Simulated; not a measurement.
Input and command of a plane-wave DFT calculation:

```yaml
crystal:
  lattice:
    - [4.3343978061, 0.0, 0.0]
    - [0.0, 4.3343978061, 0.0]
    - [0.0, 0.0, 4.3343978061]
  atoms:
    - { symbol: Cs, position: [0.0, 0.0, 0.0] }
    - { symbol: Co, position: [0.5, 0.5, 0.5], spin: 3.0 }
    - { symbol: F, position: [0.0, 0.5, 0.5] }
    - { symbol: F, position: [0.5, 0.0, 0.5] }
    - { symbol: F, position: [0.5, 0.5, 0.0] }
basis:
  ecutwfc: 420
kpoints:
  mp_grid: { grid: [4, 4, 4] }
hamiltonian:
  xc: pbe
  hubbard: { sites: [{ species: Co, l: d, u_eff: 3.32 }] }
scf:
  occupations: { method: gaussian, width: 0.1 }
  lower_state_search: "off"
output:
  forces: true
  stress: true
  eigenvalues: true
  populations: true
magnetization:
  spin_polarized: true
```

```bash
dft run input.yaml --threads 1 --pin off --max-ram 2560MiB --backend cpu --events-out ev --progress --plain --runs-dir out
```

Processor: Intel(R) Xeon(R) 6975P-C (Granite Rapids), 1 thread, on a host shared with other jobs.

Question: How long does it run, and how much memory does it take?

Answer: About 5.4 s on 1 thread of Intel(R) Xeon(R) 6975P-C (Granite Rapids), on a shared host, peak memory 0.45 GiB. It solves 30 bands at 10 k points (the mesh reduced by the symmetry that the task leaves, which can be less than the crystal's) with about 1575 plane waves, in 14 SCF iterations.
